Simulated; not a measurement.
A (001) slab of TaAs (I4_1md (No. 109)), 8 planes, outer planes Ta (top) and As (bottom), with 8 atoms (Ta4As4) in a surface cell of A = 11.756 Å², as cut from the bulk:

```xyz
8
Lattice="3.4287 0.0000 0.0000 0.0000 3.4287 0.0000 0.0000 0.0000 25.6328" Properties=species:S:1:pos:R:3 pbc="T T T"
As    0.0000    0.0000    7.5000
Ta    0.0000    1.7144    9.4461
As    1.7144    0.0000   10.3956
Ta    0.0000    0.0000   12.3417
As    1.7144    1.7144   13.2911
Ta    1.7144    0.0000   15.2373
As    0.0000    1.7144   16.1867
Ta    1.7144    1.7144   18.1328
```

Computed with an electronic-structure code, DFT PBEsol, scalar-relativistic, plane waves, PAW. Cutoff 420 eV; k points 10×10×1 on the computed 8-atom cell (Γ-centred); Gaussian smearing, width 0.10 eV; no spin polarisation. A dipole correction removes the field between periodic images along c.

Against the same 8 atoms in the bulk, the slab as cut lies 5.864 eV higher and the relaxed slab 5.782 eV higher.

Problem. Work out the surface energy before and after relaxation.

Solution. The slab has two faces, so γ = (E_slab − N·E_bulk)/(2A), the mean of both. As cut: 5.864/(2 × 11.756) = 0.2494 eV/Å², and 1 eV/Å² = 16.02 J/m², so γ = 4.00 J/m². Relaxed: 5.782/(2 × 11.756) = 0.2459 eV/Å² = 3.94 J/m². Relaxation recovers 1.4 % of the cost of cutting.

Problem. What is the ideal work of this cut, per area?

Solution. Griffith's ideal work is 2γ: 7.99 J/m² if the new faces stay rigid, 7.88 J/m² if they relax. Other cuts parallel to this plane can cost less. One thickness was run, 8 planes, so γ can still shift with it.

Wall time of the runs, where recorded: PBEsol single point (2 runs, 4 to 8 atoms), 30 to 60 s each; PBEsol relaxation (8 atoms), 6.6 min. They ran on one thread of Intel Xeon Platinum 8259CL (Skylake/Cascade Lake). Launch command: `dft run input.yaml --threads 1 --pin off --max-ram 2560MiB --backend cpu --events-out ev --progress --plain --runs-dir out`. The times give a sense of scale, and aren't a controlled comparison. The hosts were shared, so the times are rough. The program was a development build.
